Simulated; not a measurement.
**A run on Al2Cu that went wrong**

The input below was meant for crystalline Al2Cu, with r2SCAN, plane waves and PAW. Its settings were carried over from an input for a code that works in rydberg.

```yaml
crystal:
  lattice:
    - [4.105182, 0.0, 0.0]
    - [0.0, 4.105182, 0.0]
    - [0.0, 0.0, 2.891313]
  atoms:
    - { symbol: Al, position: [0.5, 0.0, 0.5] }
    - { symbol: Al, position: [0.0, 0.5, 0.5] }
    - { symbol: Cu, position: [0.0, 0.0, 0.0] }
basis:
  ecutwfc: 25
kpoints:
  mp_grid: { grid: [10, 10, 14] }
hamiltonian:
  xc: r2scan
scf:
  occupations: { method: gaussian, width: 0.1 }
  max_iter: 98
output:
  forces: true
  stress: true
  eigenvalues: true
```

Command:

```bash
dft run input.yaml --threads 1 --pin off --max-ram 2560MiB --backend cpu --events-out ev --progress --plain --runs-dir out
```

From the log:

```text
Error: inconsistent input (basis.ecutwfc, kpoints): the smallest per-k basis holds n_pw = 8 plane waves (k-point 166, counted from 0 among those solved) but the deck needs at least 14 band(s) per channel, and no run solves more bands than the smallest per-k basis has plane waves; raise basis.ecutwfc until the smallest per-k basis, which caps the automatic band count, holds at least 14 plane waves
```

Question: Name the fault and the cure.

Answer: The fault is a cutoff meant in rydberg typed as eV. A bare number is read in eV; 1 Ry is 13.606 eV. The cure is a cutoff in eV, here the recommended one.

The change to the input (which also takes the iteration limit of the reference run):

```diff
 basis:
-  ecutwfc: 25
+  ecutwfc: 500
 scf:
-  max_iter: 98
```

With the mended input the run converges and gives a pressure of -2.16 GPa, no gap.

Time of the mended run: 13 s on 1 thread of Intel(R) Xeon(R) Platinum 8375C CPU @ 2.90GHz (Ice Lake) (shared host), peak memory 0.57 GiB.